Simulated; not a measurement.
A relaxation computed with an electronic-structure code, from input to last step.

```yaml
crystal:
  lattice:
    - [0.0, 2.6358750266, 2.6358750266]
    - [2.6358750266, 0.0, 2.6358750266]
    - [2.6358750266, 2.6358750266, 0.0]
  atoms:
    - { symbol: Sc, position: [0.5, 0.5, 0.5] }
    - { symbol: S, position: [0.0, 0.0, 0.0] }
basis:
  ecutwfc: 420
kpoints:
  mp_grid: { grid: [14, 14, 14] }
hamiltonian:
  xc: pbe
scf:
  occupations: { method: gaussian, width: 0.1 }
output:
  forces: true
  stress: true
  eigenvalues: true
relax:
  adjacent_minimum: "off"
  f_tol: 0.01
  max_steps: 60
  cell: { stress_tol: 0.1 }
```

```bash
dft run input.yaml --threads 1 --pin off --max-ram 1331MiB --backend cpu --events-out ev --progress --plain --runs-dir out
```

Computed with DFT PBE, scalar-relativistic, plane waves, PAW.

Of 4 frames 3 are shown, positions in Å and forces in eV/Å; the SCF threshold varies from step to step. Steps run on the plane waves of an earlier cell, with a Pulay correction in the pressure. The basis is chosen afresh for the last frame, the zero of the energies, and at times for earlier ones too; energy and pressure step there, also at an unchanged geometry.

```xyz
2
Lattice="0.0000 2.6359 2.6359 2.6359 0.0000 2.6359 2.6359 2.6359 0.0000" Properties=species:S:1:pos:R:3:forces:R:3 pbc="T T T" step=1 free_energy_over_end_meV_per_atom=5.14 pressure_GPa=-2.88
Sc    2.6359    2.6359    2.6359    0.0000    0.0000    0.0000
S     0.0000    0.0000    0.0000    0.0000    0.0000    0.0000
2
Lattice="0.0000 2.6034 2.6034 2.6034 0.0000 2.6034 2.6034 2.6034 0.0000" Properties=species:S:1:pos:R:3:forces:R:3 pbc="T T T" step=2 free_energy_over_end_meV_per_atom=0.13 pressure_GPa=0.63
Sc    2.6034    2.6034    2.6034    0.0000    0.0000    0.0000
S     0.0000    0.0000    0.0000    0.0000    0.0000    0.0000
2
Lattice="0.0000 2.6091 2.6091 2.6091 0.0000 2.6091 2.6091 2.6091 0.0000" Properties=species:S:1:pos:R:3:forces:R:3 pbc="T T T" step=4 free_energy_over_end_meV_per_atom=0.00 pressure_GPa=-0.03
Sc    2.6091    2.6091    2.6091    0.0000    0.0000    0.0000
S     0.0000    0.0000    0.0000    0.0000    0.0000    0.0000
```

Spin polarisation was left out, and a magnetic state may lie lower.

Time and hardware: the PBE cell relaxation behind this (2 atoms in its input) took 16 s on one thread (processor not recorded). The program was a development build.
